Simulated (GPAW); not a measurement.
MgSi:

```xyz
2
Lattice="2.9084 0.0000 0.0000 0.0000 2.9084 0.0000 0.0000 0.0000 4.1034" Properties=species:S:1:pos:R:3 pbc="T T T"
Si    1.4542    1.4542    2.0517
Mg    0.0000    0.0000    0.0000
```

The cell comes from a database or a generator and needn't be the stable form of this composition.

| Item | Value |
| --- | --- |
| Program | GPAW 26.7.0 |
| Task | relaxation of cell and atoms |
| Functional | PBEsol |
| Potentials or basis | PAW data sets generated in the run's folder for this functional |
| Cutoff | 800 eV |
| Basis | pw |
| k mesh | 8 × 8 × 6 |
| Occupations | fermi-dirac, width 0.05 eV |
| Spin | no spin polarisation |

At the start: pressure -1.8 GPa; volume 17.35 Å³/atom.

**Question.** How do energy, volume and symmetry change on relaxing?

**Answer.** Over 6 steps the energy falls by 5.2 meV/atom and the volume is 16.95 Å³/atom (-2.4 %); space group P4/mmm (No. 123, to 0.05 Å).

The path:
```
step  energy change (eV)  largest force (eV/Å)  pressure (GPa)  volume (Å³)
   1              0.0000                0.0000           -1.78        34.71
   2             -0.0029                0.0000           -1.50        34.57
   3             -0.0103                0.0000            0.31        33.73
   4             -0.0104                0.0000            0.17        33.79
   5             -0.0104                0.0000            0.09        33.83
   6             -0.0104                0.0000           -0.02        33.89
```

Final structure:
```yaml
crystal:
  lattice:
    - [2.90549, 0.00000, 0.00000]
    - [0.00000, 2.90549, 0.00000]
    - [0.00000, 0.00000, 4.01480]
  atoms:
    - { symbol: Si, position: [0.50000, 0.50000, 0.50000] }
    - { symbol: Mg, position: [0.00000, 0.00000, 0.00000] }
```

Caveat: the real-space grid changes only in steps as the cell moves.

Timing: the PBEsol cell relaxation behind this (2 atoms in its input) took 76 s of wall time on one thread of Arm Neoverse V2. The host was shared with other jobs.
